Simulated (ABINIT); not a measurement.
Write the native input for ABINIT 10.8.3 (patched build) that does the following.

| Quantity | Value |
| --- | --- |
| Task | band structure |
| Functional | PBE |
| Potentials or basis | JTH PAW PBE v2.0 |
| Cutoff | 435 eV |
| k mesh | 9 × 9 × 8 |
| Occupations | fermi-dirac, width 0.05 eV |
| Spin | spin-orbit coupling, no magnetisation |
| Fine-grid cutoff | 870.764 eV |

Crystal: TiRh.

```
Rh Ti
1.0
     2.98800    0.00000    0.00000
     0.00000    2.98800    0.00000
     0.00000    0.00000    3.35000
Rh Ti
1 1
Direct
  0.00000 0.00000 0.00000
  0.50000 0.50000 0.50000
```

One way to write it, as run:

run.abi

```
# Datasets: ground state, then fixed potential
ndtset 2

# Pseudopotentials
pp_dirpath "./"
pseudos "Rh.GGA_PBE-JTH.xml, Ti.GGA_PBE-JTH.xml"

# Structure
acell 3*1.0
rprim
     5.6465016604     0.0000000000     0.0000000000
     0.0000000000     5.6465016604     0.0000000000
     0.0000000000     0.0000000000     6.3305825175
ntypat 2
znucl 45 22
natom 2
typat 1 2
xred
     0.0000000000     0.0000000000     0.0000000000
     0.5000000000     0.5000000000     0.5000000000

# Plane-wave basis
ecut 435.382180 eV
pawecutdg 32.0
pawxcdev 0

# Exchange and correlation
ixc 11

# Bands and occupations
occopt 3
tsmear 0.05 eV

# Spin
nspinor 2
nspden 1
pawspnorb 1

# SCF cycle
nstep 100

# Output
iomode 3
prtwf 0
prteig 0
prtebands 0
enunit 1
prtden1 1

# Dataset 1
kptopt1 4
ngkpt1 9 9 8
nshiftk1 1
shiftk1 0.0 0.0 0.0
nband1 38
tolvrs1 1.0e-9

# Dataset 2: bands along G-X-M-G-Z-R-A-Z
iscf2 -2
getden2 1
nband2 50
nbdbuf2 8
tolwfr2 1.0e-11
kptopt2 -7
ndivsm2 6
prteig2 1
prtvol2 -3
kptbounds2
     0.0000000000     0.0000000000     0.0000000000
     0.0000000000     0.5000000000     0.0000000000
     0.5000000000     0.5000000000     0.0000000000
     0.0000000000     0.0000000000     0.0000000000
     0.0000000000     0.0000000000     0.5000000000
     0.0000000000     0.5000000000     0.5000000000
     0.5000000000     0.5000000000     0.5000000000
     0.0000000000     0.0000000000     0.5000000000
```

Potentials or basis: JTH PAW PBE v2.0.

Run with:

```bash
$ abinit run.abi > log 2>&1
```

Results of the run:

The pressure is 0.7 GPa and the band gap on the k mesh is none (metal or under the smearing width). The valence electrons inside the program's atomic spheres are Rh 14.94; Ti 10.16.

Run time: 5.1 min on 1 thread of Arm Neoverse V2, with other jobs on the host, peak memory 0.17 GiB.
